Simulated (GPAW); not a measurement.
The system is IrRh3.

```
Ir Rh
1.0
     3.81706    0.00000    0.00000
     0.00000    3.81706    0.00000
     0.00000    0.00000    3.81706
Ir Rh
1 3
Direct
  0.00000 0.00000 0.00000
  0.50000 0.50000 0.00000
  0.50000 0.00000 0.50000
  0.00000 0.50000 0.50000
```

The cell comes from a database or a generator and needn't be the stable form of this composition.

```yaml
Program: GPAW 26.7.0
Task: relaxation of cell and atoms
Functional: PBEsol
Dispersion: D3(BJ)+ATM
Potentials_or_basis: PAW data sets generated in the run's folder for this functional
Cutoff: 600 eV
Basis: pw
k_mesh: 7 × 7 × 7
Occupations: fermi-dirac, width 0.05 eV
Spin: no spin polarisation
```

At the start: pressure -9.9 GPa; volume 13.90 Å³/atom.

Task: How do energy, volume and symmetry change on relaxing?

Result: Over 4 steps the energy falls by 14.1 meV/atom and the volume is 13.47 Å³/atom (-3.2 %); space group Pm-3m (No. 221, to 0.05 Å).

The path:
| step | energy change (eV) | largest force (eV/Å) | pressure (GPa) | volume (Å³) |
| --- | --- | --- | --- | --- |
| 1 | 0.0000 | 0.0000 | -9.87 | 55.61 |
| 2 | -0.0273 | 0.0000 | -7.21 | 55.11 |
| 3 | -0.0564 | 0.0000 | 0.40 | 53.79 |
| 4 | -0.0564 | 0.0000 | -0.01 | 53.86 |

Final structure:
```
CELL_PARAMETERS angstrom
3.77650 0.00000 0.00000
0.00000 3.77650 0.00000
0.00000 0.00000 3.77650
ATOMIC_POSITIONS crystal
Ir 0.00000 0.00000 0.00000
Rh 0.50000 0.50000 0.00000
Rh 0.50000 0.00000 0.50000
Rh 0.00000 0.50000 0.50000
```

Caveat: the real-space grid changes only in steps as the cell moves; pairwise dispersion overbinds metals, which lowers pressure and volume.

The GPAW run behind this (4 atoms in its input) needed 3.4 min of wall time on one thread of Arm Neoverse V1. The host was shared with other jobs.
